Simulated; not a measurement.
This script drives the DFT code, driven from Python.

`zrn.vasp`
```text
ZrN
1.0
   3.20902150    0.00000000    0.00000000
  -1.60451075    2.77909414    0.00000000
   0.00000000    0.00000000    5.51691900
Zr N
2 2
Direct
   0.66666667    0.33333333    0.74527000
   0.33333333    0.66666667    0.25473000
   0.00000000    0.00000000    0.00000000
   0.00000000    0.00000000    0.50000000
```

Script `run_dfpt.py`:
```python
# -*- coding: utf-8 -*-
'''Zone-centre and zone-boundary phonons of ZrN by linear response.'''

from pathlib import Path
import argparse

import dft as az
from ase.io import read
import numpy as np

parser = argparse.ArgumentParser(description='Zone-centre and zone-boundary phonons of ZrN by linear response.')
parser.add_argument('--functional', required=True, help='exchange-correlation functional')
parser.add_argument('--scf-tol', type=float, default=1e-09, help='SCF tolerance (eV)')
parser.add_argument('--kmesh', type=int, nargs=3, default=[12, 12, 6], help='k-point sampling')
args = parser.parse_args()

atoms = read('zrn.vasp', format='vasp')
zrn = az.Crystal.from_ase(atoms)

calc = (
    zrn.calculation()
    .functional(args.functional)
    .occupations(az.OccupationsMethod.GAUSSIAN)  # the run then minimises F = E - TS
    .scf(tolerance=args.scf_tol)
    .kpoints(*args.kmesh)  # sampling of the Brillouin zone
    .phonons('dfpt', points=[(0, 0, 0), (0.5, 0.5, 0)])
)
outcome = calc.run(threads=1, runs_dir='runs')
ph = outcome.phonons

for q in ph.qpoints:
    thz = np.asarray(q.omega_inv_cm) / 33.35641
    print('q = ({:.2f}, {:.2f}, {:.2f})'.format(*q.q_frac), np.round(thz, 2) + 0.0, 'THz')
```

It is started by `python run_dfpt.py --functional lda`. Estimate its wall time and peak memory on 1 thread of Arm Neoverse V1, on a shared host.

It took about 6.9 min, with a peak of 1.5 GiB, for 1 run of the engine.

```console
$ python run_dfpt.py --functional lda
DeckWarning: basis.ecutwfc = 420 eV, auto-derived from the records' recommended cutoffs: set by Zr (normal level)
RunWarning: eigensolver did not converge (k=89): 1 band(s) unlocked after 20 sweeps at ethr=1.00e-12 eV (lowest unlocked band 20, counted from 0; max residual 1.67e-6 eV among the unlocked bands, [...]
q = (0.00, 0.00, 0.00) [ 0.    0.    0.    5.03  5.03  6.72 11.58 11.58 12.47 13.54 13.54 17.93] THz
q = (0.50, 0.50, 0.00) [ 4.87  5.31  5.64  6.07  6.68  8.57 11.24 11.86 13.05 13.91 14.43 17.86] THz
```
(Warnings from the package without file and line, shortened.)

What to keep in mind:
- No spin polarisation was allowed.
- The cell isn't relaxed first, so the values belong to this volume.
- The structure comes from a database of computed cells and needn't be a stable or known phase.
- The structure is taken as given; imaginary modes can come from an unrelaxed or unstable start. Phonons of metals also depend on mesh and smearing.
